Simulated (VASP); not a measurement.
SmNiC2:

```
CELL_PARAMETERS angstrom
3.75467 0.00000 0.00000
0.00000 2.25014 3.02498
0.00000 -2.25014 3.02498
ATOMIC_POSITIONS crystal
Sm 0.00000 0.00040 0.00040
Ni 0.50000 0.61136 0.61136
C 0.50000 0.15014 0.45310
C 0.50000 0.45310 0.15014
```

The cell is a database's computed one.

| Quantity | Value |
| --- | --- |
| Program | VASP 6.6.1 |
| Task | relaxation of cell and atoms |
| Functional | PBE |
| Potentials or basis | VASP PAW PBE potentials, release 64 (Sm, Ni, C_s) |
| Cutoff | 480 eV |
| k mesh | 7 × 7 × 7 |
| Occupations | fermi-dirac, width 0.05 eV |
| Spin | collinear spin, ferromagnetic start |
| Starting moments | [5.0, 1.0, 0.0, 0.0] μB |

At the start: pressure 4.3 GPa; volume 12.78 Å³/atom.

Q: Where does the relaxation end?

A: Over 16 steps the energy falls by 6.9 meV/atom and the volume is 13.22 Å³/atom (+3.4 %); space group Amm2 (No. 38, to 0.05 Å); moment 5.78 μB per cell.

The path:
```
step  energy change (eV)  largest force (eV/Å)  pressure (GPa)  volume (Å³)
   1              0.0000                0.2027            4.31        51.11
   2             -0.0026                0.5059           -2.73        53.69
   3             -0.0218                0.3236            0.82        52.28
   4             -0.0233                0.3803           -0.44        52.74
   5             -0.0088                1.2930            1.06        53.10
   6             -0.0256                0.1278           -0.08        52.84
   7             -0.0270                0.0794            0.02        52.83
   8             -0.0276                0.0303            0.13        52.83
   9             -0.0276                0.0251            0.14        52.83
  10             -0.0276                0.0437           -0.14        52.91
  11             -0.0277                0.0326           -0.06        52.89
  12             -0.0277                0.0443           -0.03        52.91
  13             -0.0277                0.0113           -0.04        52.90
  14             -0.0277                0.0070           -0.09        52.89
  15             -0.0277                0.0056            0.02        52.86
  16             -0.0277                0.0026            0.01        52.87
```

Final structure:
```cif
data_structure
_symmetry_space_group_name_H-M 'P 1'
_symmetry_Int_Tables_number 1
_cell_length_a 3.8041
_cell_length_b 3.8048
_cell_length_c 3.8048
_cell_angle_alpha 73.764
_cell_angle_beta 90.000
_cell_angle_gamma 90.000
_cell_volume 52.87
loop_
_atom_site_label
_atom_site_type_symbol
_atom_site_fract_x
_atom_site_fract_y
_atom_site_fract_z
_atom_site_occupancy
Sm1 Sm 0.00000 0.99680 0.99680 1
Ni1 Ni 0.50000 0.61324 0.61324 1
C1 C 0.50000 0.15359 0.45137 1
C2 C 0.50000 0.45137 0.15359 1
```

Caveat: the magnetic or orbital state may not be the lowest; without U or exact exchange the f levels are misplaced, which can close gaps and shift moments and volumes.

The PBE cell relaxation behind this (4 atoms in its input) needed 89 min (wall time) on one MPI rank of AMD EPYC 7R13 (Zen 3). Command: `mpirun -np 1 vasp_std > vasp.out`. The host was shared with other jobs.
